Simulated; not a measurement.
# TiAu (P-6m2): reference runs

Reference runs on TiAu: the cell as given and a disturbed copy.

All numbers are computed with an electronic-structure code; they aren't measurements. Logs are shortened: lines on timing, memory, paths and dates and some standing lists are left out, and cuts for length are marked.

## 1. The structure

Symmetry: P-6m2, No. 187, hexagonal system. The conventional cell has a = 2.986 Å, b = 2.986 Å, c = 4.554 Å, α = 90.00°, β = 90.00°, γ = 120.00°. Au (site symmetry -6m2) is surrounded by 6 Ti at 2.86 Å and 6 Au at 2.99 Å. Around Ti (site symmetry -6m2) lie 6 Au at 2.86 Å and 6 Ti at 2.99 Å.

Measurements of this composition are mostly on another form, of space group No. 51.

## 2. Single point, PBE

File input.yaml:

```yaml
crystal:
  lattice:
    - [2.9864759274, 0.0, 0.0]
    - [-1.4932379637, 2.5863640209, 0.0]
    - [0.0, 0.0, 4.554018]
  atoms:
    - { symbol: Au, position: [0.3333333333, 0.6666666667, 0.5] }
    - { symbol: Ti, position: [0.0, 0.0, 0.0] }
kpoints:
  mp_grid: { grid: [10, 10, 6] }
scf:
  occupations: { method: fermi_dirac, width: 0.05 }
hamiltonian:
  xc: pbe
  pseudopotentials: { kind: all_electron, lapw: { basis_error: 0.001 } }
output:
  forces: true
  stress: true
  eigenvalues: true
  populations: true
```

Potentials or basis: all-electron LAPW, scalar-relativistic.

The run is started by

```bash
dft run input.yaml --threads 1 --pin off --max-ram 3072MiB --backend cpu --events-out ev --progress --plain --runs-dir out
```

The log of the run:

```text
Warning: RAYON_NUM_THREADS=1 ignored (pool sized by the plan → 1); use --threads N
Au: projections on atomic orbitals take those of the free atom 1s2 2s2 2p6 3s2 3p6 3d10 4s2 4p6 4d10 4f14 5s2 5p6 5d10 6s1, of charge +0.00 (hamiltonian.pseudopotentials.projection_atoms)
Ti: projections on atomic orbitals take those of the free atom 1s2 2s2 2p6 3s2 3p6 3d2 4s2, of charge +0.00 (hamiltonian.pseudopotentials.projection_atoms)
LAPW: plane waves up to 7.899 Å⁻¹, error target 1.0e-3 eV per atom; small_component_spin mean_spin; Ti in spheres of 1.387 Å, 12 of its electrons in bands, Dirac shells []; Au in spheres of 1.469 Å, 43 of its electrons in bands, Dirac shells [] (how accurate: hamiltonian.pseudopotentials.lapw.basis_error, Limitations)
Engine: dft, x86_64-unknown-linux-gnu
Pseudopotentials: kind: all_electron
Pseudopotential: Au, LAPW, valence charge 43, lapw/all_electron/scalar/gaussian/Au, Koelling and Harmon's equation, gaussian nucleus
Pseudopotential: Ti, LAPW, valence charge 12, lapw/all_electron/scalar/gaussian/Ti, Koelling and Harmon's equation, gaussian nucleus
Functional definition: PBE
  parameter kappa = 0.804
  parameter beta = 0.06672455060314922
  exchange = pbe_x(kappa = kappa, mu = beta*pi^2/3)
  correlation = pbe_c(beta = beta)
Crystal: 2 atoms, lattice volume = 35.176 Å³
Basis set: ecut = 237.75020047235142 eV, 299 PW (Γ), exchange–correlation at level 2
Bands: 33, of which v1, the nominal top of the filled ones, is band 28 counted from 1 (27 counted from 0)
Symmetry: 12 space group operations
Space group: P-6m2 (ITA 187), of the structure as read, at distance tolerance 3.3e-5 Å
k-points: 56 of 600 (time reversal used)
Non-local potential: Au, projectors of the file, none
Non-local potential: Ti, projectors of the file, none
Initial density: superposition of atomic densities (chi_scale 0.1, normalization cell, long waves kept (reshape's long-wave potential 0.00 eV rms))
Initial wavefunctions: plane waves of lowest kinetic energy (no species holds an atomic orbital)
Functional: x = pbe(κ = 0.804, μ = 0.2195149727645171), c = pbe(β = 0.06672455060314922)
iter 1 solved again at ethr=1.61e-2 eV; its pass at ethr=1.00e-1 eV (dr2=8.87e0 eV) is discarded
SCF iter   1: F=—  HF=-540460.714359 eV  |F-HF|=—  |Δ(HF+E_count)|=         —  Δρ=8.25e-2  dr2=8.87e0  ethr=1.61e-2  ⟨swp⟩=2.0  Hψ=11264  notcnv=0
preconditioner: auto → Kerker (q_TF=auto, 2.939 Å⁻¹)  [metal: Δε(μ)=0.021 eV  Ē_g=5.791 eV  σ=0.050 eV  W_gap=0.11  n_scr=22 (ndim 8)  ℏωp=24.2 eV  f_vac=0.000  D(μ)=2.55/eV (n_scr^D=22)]
SCF iter   2: F=—  HF=-540461.388588 eV  |F-HF|=—  |Δ(HF+E_count)|=   6.74e-1  Δρ=5.91e-2  dr2=3.01e0  ethr=1.61e-2  ⟨swp⟩=2.1  Hψ=5159  notcnv=0
iter 3 solved again at ethr=1.73e-4 eV; its pass at ethr=5.48e-3 eV (dr2=9.52e-2 eV) is discarded
SCF iter   3: F=—  HF=-540458.653093 eV  |F-HF|=—  |Δ(HF+E_count)|=    2.74e0  Δρ=1.50e-2  dr2=9.53e-2  ethr=1.73e-4  ⟨swp⟩=2.0  Hψ=9494  notcnv=0
SCF iter   4: F=—  HF=-540458.605701 eV  |F-HF|=—  |Δ(HF+E_count)|=         —  Δρ=1.38e-2  dr2=2.74e-1  ethr=1.73e-4  ⟨swp⟩=2.0  Hψ=5824  notcnv=0
the basis was enlarged: its passes take 246.6 KiB over the memory plan, 1 of 1 planned eigensolver slots
SCF iter   5: F=—  HF=-540458.553193 eV  |F-HF|=—  |Δ(HF+E_count)|=   5.25e-2  Δρ=5.57e-3  dr2=3.66e-2  ethr=1.73e-4  ⟨swp⟩=2.0  Hψ=5479  notcnv=0
SCF iter   6: F=—  HF=-540458.543673 eV  |F-HF|=—  |Δ(HF+E_count)|=   9.52e-3  Δρ=2.53e-3  dr2=9.84e-3  ethr=6.65e-5  ⟨swp⟩=2.0  Hψ=5554  notcnv=0
SCF iter   7: F=—  HF=-540458.541581 eV  |F-HF|=—  |Δ(HF+E_count)|=   2.09e-3  Δρ=1.13e-3  dr2=1.27e-3  ethr=1.79e-5  ⟨swp⟩=2.0  Hψ=5541  notcnv=0
SCF iter   8: F=—  HF=-540458.541324 eV  |F-HF|=—  |Δ(HF+E_count)|=   2.57e-4  Δρ=3.54e-4  dr2=4.51e-5  ethr=2.31e-6  ⟨swp⟩=2.0  Hψ=5546  notcnv=0
SCF iter   9: F=—  HF=-540458.541338 eV  |F-HF|=—  |Δ(HF+E_count)|=   1.37e-5  Δρ=1.71e-4  dr2=2.48e-5  ethr=8.20e-8  ⟨swp⟩=2.0  Hψ=5546  notcnv=0
SCF iter  10: F=—  HF=-540458.541333 eV  |F-HF|=—  |Δ(HF+E_count)|=   4.30e-6  Δρ=5.00e-5  dr2=1.69e-6  ethr=4.51e-8  ⟨swp⟩=2.0  Hψ=5546  notcnv=0
SCF iter  11: F=-540458.541333 eV  HF=-540458.541333 eV  |F-HF|=4.07e-9  |Δ(HF+E_count)|=   4.76e-7  Δρ=1.23e-5  dr2=3.85e-8  ethr=3.08e-9  ⟨swp⟩=2.0  Hψ=5546  notcnv=0
SCF 1 converged in 11 iterations: F = -540458.541333 eV  dr2 = 3.85e-8
SCF converged after 11 iterations
Free energy (F): -540458.541333 eV
Harris-Foulkes:  -540458.541333 eV  (|F-HF|=4.07e-9)
Internal energy: -540458.513937 eV  (E = F + TS)
E sigma→0 (E₀):  -540458.527635 eV
Entropy (-TS):   -0.027396 eV (-13.698 meV/atom)
Fermi energy:    19.160861 eV
--- Per-component energies (eV) ---
  E_band       = -4214.611786
  E_kinetic    = 612978.366627
  E_xc         = -11062.292542
  E_electrostatic = -1142374.588023  (all electrons and nuclei)
  E_smearing   = -0.027396  (= −TS)
  E_closure    = 0.000000  (closes the sum)
  E_atoms      = -540448.284331  (free atoms, spherical and without spin; not in F)
  Σ components = -540458.541333   (vs F -540458.541333, Δ=0.00e0)
  Basis errors (estimates in eV, not in F): energy 2.1e-4 per atom: plane waves 1.6e-4 (8.4e-5 summed), levels above the bands 7.3e-60, relativity 3.2e-8, radial functions 4.9e-5, core shells 8.4e-8; eigenvalues (radial functions only) 9.1e-7; not estimated: angular momenta, meshes, grids; target (lapw.basis_error) 1.0e-3; muffin-tin radii Ti 1.387 Å, Au 1.469 Å
--- Forces (eV/Å), atoms counted from 1 ---
  atom   1  Au     0.00000000     0.00000000     0.00000000
  atom   2  Ti     0.00000000     0.00000000     0.00000000
  max |Σ_I F_I| component: 2.89e-17 eV/Å
--- Stress (GPa, compression-positive) ---
       -1.048137      -0.000000       0.000000
       -0.000000      -1.048137       0.000000
        0.000000       0.000000      -1.361440
  P = ⅓ Tr σ = -1.1526 GPa (-11.526 kbar)
--- Band table (eV; the first three rows and the last of 56) ---
  k-point 0: bands = ["-304.1781", "-304.1726", "-304.1726", "-304.1367", "-304.1367", "-86.8401", "-59.9228", "-59.9191", "-59.9191", "-59.9056", "-59.9056", "-59.8736", "-59.8730", "-38.3172", "-38.1633", "-38.1633", "-37.8683", "-14.2299", "-13.8558", "-13.8558", "10.5588", "13.0834", "14.4514", "14.4514", "15.4110", "15.4110", "18.2277", "19.2598", "19.9681", "19.9681", "21.3372", "21.3372", "25.5951"]
  k-point 1: bands = ["-304.1781", "-304.1726", "-304.1726", "-304.1367", "-304.1367", "-86.8401", "-59.9228", "-59.9191", "-59.9191", "-59.9056", "-59.9056", "-59.8736", "-59.8730", "-38.3221", "-38.1633", "-38.1633", "-37.8631", "-14.2330", "-13.8558", "-13.8558", "10.7437", "13.1841", "14.4357", "14.4357", "15.4043", "15.4043", "17.3995", "19.1961", "20.0211", "20.0211", "21.3458", "21.3458", "26.7684"]
  k-point 2: bands = ["-304.1781", "-304.1726", "-304.1726", "-304.1367", "-304.1367", "-86.8401", "-59.9228", "-59.9191", "-59.9191", "-59.9056", "-59.9056", "-59.8736", "-59.8730", "-38.3314", "-38.1633", "-38.1633", "-37.8532", "-14.2392", "-13.8559", "-13.8559", "11.1650", "13.5499", "14.4077", "14.4077", "15.3857", "15.3857", "15.8105", "19.0862", "20.1519", "20.1519", "21.3372", "21.3372", "29.3352"]
  k-point 55: bands = ["-304.1781", "-304.1726", "-304.1726", "-304.1367", "-304.1367", "-86.8350", "-59.9226", "-59.9193", "-59.9192", "-59.9055", "-59.9055", "-59.8736", "-59.8733", "-38.3033", "-38.2499", "-38.2295", "-37.8033", "-14.1687", "-14.1617", "-14.0874", "13.6424", "14.0749", "14.1550", "14.4223", "14.6140", "18.4660", "18.4914", "19.0495", "19.4611", "21.2518", "22.6562", "24.5290", "24.6177"]
--- Löwdin populations: 2 sites ---
  site symbol       q [e]
     0     Au     78.7714
     1     Ti     21.9181
  spilling = 0.003075 (of n_electrons = 101.000000)
```

Wall time 64 s (1 thread of Intel Xeon at 2.50GHz (Skylake/Cascade Lake), shared host); peak memory 0.38 GiB.

What came out:

```
Free energy            : -540458.5413 eV
Pressure               : -1.2 GPa
Band gap on the k mesh : none (metal or under the smearing width)
```

Spin-orbit coupling is left out, which matters for the levels of Au.

## 3. Single point, PBE (atoms moved at random, drawn with an rms of 0.05 Å)

Changes to input.yaml since step 2:

```diff
@@ -6,4 +6,4 @@
   atoms:
-    - { symbol: Au, position: [0.3333333333, 0.6666666667, 0.5] }
-    - { symbol: Ti, position: [0.0, 0.0, 0.0] }
+    - { symbol: Au, position: [0.320638, 0.657225, 0.503852] }
+    - { symbol: Ti, position: [0.014523, 0.013419, -0.006051] }
 kpoints:
```

Potentials or basis: all-electron LAPW, scalar-relativistic.

The run is started by

```bash
dft run input.yaml --threads 1 --pin off --max-ram 3072MiB --backend cpu --events-out ev --progress --plain --runs-dir out
```

The log of the run:

```text
Warning: RAYON_NUM_THREADS=1 ignored (pool sized by the plan → 1); use --threads N
Au: projections on atomic orbitals take those of the free atom 1s2 2s2 2p6 3s2 3p6 3d10 4s2 4p6 4d10 4f14 5s2 5p6 5d10 6s1, of charge +0.00 (hamiltonian.pseudopotentials.projection_atoms)
Ti: projections on atomic orbitals take those of the free atom 1s2 2s2 2p6 3s2 3p6 3d2 4s2, of charge +0.00 (hamiltonian.pseudopotentials.projection_atoms)
LAPW: plane waves up to 8.107 Å⁻¹, error target 1.0e-3 eV per atom; small_component_spin mean_spin; Ti in spheres of 1.349 Å, 12 of its electrons in bands, Dirac shells []; Au in spheres of 1.436 Å, 43 of its electrons in bands, Dirac shells [] (how accurate: hamiltonian.pseudopotentials.lapw.basis_error, Limitations)
[... 8 set-up lines as earlier in the session ...]
[... 44 lines left out ...]
  Basis errors (estimates in eV, not in F): energy 2.4e-4 per atom: plane waves 1.8e-4 (9.5e-5 summed), levels above the bands 7.9e-60, relativity 3.3e-8, radial functions 5.3e-5, core shells 1.9e-7; eigenvalues (radial functions only) 7.4e-7; not estimated: angular momenta, meshes, grids; target (lapw.basis_error) 1.0e-3; muffin-tin radii Ti 1.349 Å, Au 1.436 Å
--- Forces (eV/Å), atoms counted from 1 ---
  atom   1  Au     0.09254977     0.13125135    -0.25797420
  atom   2  Ti    -0.09255187    -0.13125341     0.25794950
  max |Σ_I F_I| component: 2.47e-5 eV/Å
--- Stress (GPa, compression-positive) ---
       -1.679399      -0.675851      -0.069103
       -0.675851      -0.057276      -0.121044
       -0.069103      -0.121044      -1.033913
  P = ⅓ Tr σ = -0.9235 GPa (-9.235 kbar)
--- Band table (eV; the first three rows and the last of 304) ---
  k-point 0: bands = ["-304.1829", "-304.1804", "-304.1739", "-304.1417", "-304.1403", "-86.8450", "-59.9282", "-59.9269", "-59.9207", "-59.9102", "-59.9094", "-59.8780", "-59.8774", "-38.3236", "-38.1757", "-38.1607", "-37.8649", "-14.2298", "-13.8527", "-13.8514", "10.5573", "13.0782", "14.4399", "14.4486", "15.3519", "15.4515", "18.2190", "19.2717", "19.9666", "19.9865", "21.2920", "21.3937", "25.5877"]
  k-point 1: bands = ["-304.1829", "-304.1804", "-304.1739", "-304.1417", "-304.1403", "-86.8450", "-59.9282", "-59.9269", "-59.9207", "-59.9102", "-59.9094", "-59.8780", "-59.8774", "-38.3284", "-38.1756", "-38.1607", "-37.8598", "-14.2329", "-13.8528", "-13.8514", "10.7419", "13.1790", "14.4235", "14.4346", "15.3564", "15.4338", "17.3965", "19.2044", "20.0264", "20.0293", "21.3176", "21.3814", "26.7593"]
  k-point 2: bands = ["-304.1829", "-304.1804", "-304.1739", "-304.1417", "-304.1403", "-86.8450", "-59.9282", "-59.9269", "-59.9207", "-59.9102", "-59.9094", "-59.8780", "-59.8774", "-38.3377", "-38.1756", "-38.1606", "-37.8500", "-14.2392", "-13.8530", "-13.8514", "11.1620", "13.5454", "14.3932", "14.4108", "15.3585", "15.3955", "15.8110", "19.0940", "20.1383", "20.1715", "21.3265", "21.3502", "29.3155"]
  k-point 303: bands = ["-304.1829", "-304.1804", "-304.1739", "-304.1417", "-304.1403", "-86.8405", "-59.9281", "-59.9271", "-59.9208", "-59.9102", "-59.9092", "-59.8779", "-59.8777", "-38.3121", "-38.2801", "-38.1943", "-37.8049", "-14.2432", "-14.1755", "-13.9444", "12.6854", "13.1026", "14.3159", "15.0721", "16.5591", "17.6888", "17.9807", "19.6548", "19.9658", "20.5273", "21.7417", "22.2693", "23.8414"]
--- Löwdin populations: 2 sites ---
  site symbol       q [e]
     0     Au     78.7708
     1     Ti     21.9190
  spilling = 0.003071 (of n_electrons = 101.000000)
```

populations.tsv:

```text
# site	symbol	l	j	q
# orbitals = lowdin
# n_electrons = 101.000000
# spilling = 0.003071
# projection_atom_Au: 1s2 2s2 2p6 3s2 3p6 3d10 4s2 4p6 4d10 4f14 5s2 5p6 5d10 6s1
# projection_atom_Ti: 1s2 2s2 2p6 3s2 3p6 3d2 4s2
0	Au	0_1S	-	2.000000
0	Au	0_2S	-	1.999991
0	Au	0_3S	-	1.999884
0	Au	0_4S	-	1.998873
0	Au	0_5S	-	1.984869
0	Au	0_6S	-	1.186191
0	Au	1_2P	-	6.000000
0	Au	1_3P	-	5.999999
0	Au	1_4P	-	5.999966
0	Au	1_5P	-	5.996516
0	Au	2_3D	-	10.000000
0	Au	2_4D	-	9.999992
0	Au	2_5D	-	9.604498
0	Au	3_4F	-	13.999990
1	Ti	0_1S	-	1.999986
1	Ti	0_2S	-	1.999200
1	Ti	0_3S	-	1.978089
1	Ti	0_4S	-	0.953483
1	Ti	1_2P	-	5.999990
1	Ti	1_3P	-	5.994794
1	Ti	2_3D	-	2.993502
```

It took 4.4 min on 1 thread of Intel Xeon at 2.50GHz (Skylake/Cascade Lake), shared host; peak memory 0.89 GiB.

What came out:

- Free energy: -540458.5293 eV
- Pressure: -0.9 GPa
- Largest force: 0.304 eV/Å
- Band gap on the k mesh: none (metal or under the smearing width)

Forces on the atoms (eV/Å):
```
Au   0.093  0.131 -0.258
Ti  -0.093 -0.131  0.258
```

Stress tensor (GPa, compression positive):
```
-1.68 -0.68 -0.07
-0.68 -0.06 -0.12
-0.07 -0.12 -1.03
```

Spin-orbit coupling is left out, which matters for the levels of Au.
